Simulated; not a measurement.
Starting structure, Na put at a hollow Si-W-Si site (Si2W, I4/mmm (No. 139), (1 1 0) face):

```xyz
13
Lattice="4.5290 0.0000 0.0000 -2.2645 3.9079 0.0000 0.0000 0.0000 25.7935" Properties=species:S:1:pos:R:3 pbc="T T T"
Si    0.0000    1.2935    8.5000
Si    2.2645    2.6144    8.5000
W     2.2645    0.0000    8.5000
Si    2.2645    1.2935   10.7645
Si    0.0000    2.6144   10.7645
W     0.0000    0.0000   10.7645
Si    0.0000    1.2975   13.0447
Si    2.2645    2.6104   13.0447
W     2.2645    0.0000   12.9967
Si    2.2645    1.2617   15.3345
Si    0.0000    2.6461   15.3345
W     0.0000    0.0000   15.1669
Na    3.0193    0.0000   18.0945
```

Level of theory: DFT PBEsol, scalar-relativistic, plane waves, PAW. Cutoff 420 eV; k points 7×7×1 on the computed 13-atom cell (Γ-centred); Gaussian smearing, width 0.10 eV; no spin polarisation. A dipole correction removes the field between periodic images along c.

Atoms 1, 2, 3, 4, 5, 6 (counted from 1) are held. The cell is fixed. Force threshold 0.03 eV/Å.

(1) Where does it end?

The end is the local minimum or symmetric point that this start leads to. The slab is only 6.8 Å thick, so the energy isn't converged with thickness.

Spin–orbit coupling is left out, which can shift energies with elements as heavy as these.

Answers

(1) The energy falls by 0.034 eV in 9 steps, to:

```
CELL_PARAMETERS angstrom
4.52902 0.00000 0.00000
-2.26451 3.90787 0.00000
0.00000 0.00000 25.79353
ATOMIC_POSITIONS crystal
Si 0.16550 0.33100 0.32954
Si 0.83450 0.66900 0.32954
W 0.50000 0.00000 0.32954
Si 0.66550 0.33100 0.41733
Si 0.33450 0.66900 0.41733
W 0.00000 0.00000 0.41733
Si 0.16552 0.33121 0.50590
Si 0.83431 0.66879 0.50590
W 0.50003 0.00000 0.50350
Si 0.66338 0.32792 0.59350
Si 0.33546 0.67208 0.59350
W 0.00012 0.00000 0.58933
Na 0.53936 0.00000 0.69557
```

Cost: 1 run of about 5.5 core-minutes, on Intel Xeon Platinum 8488C (Sapphire Rapids) (shared hosts).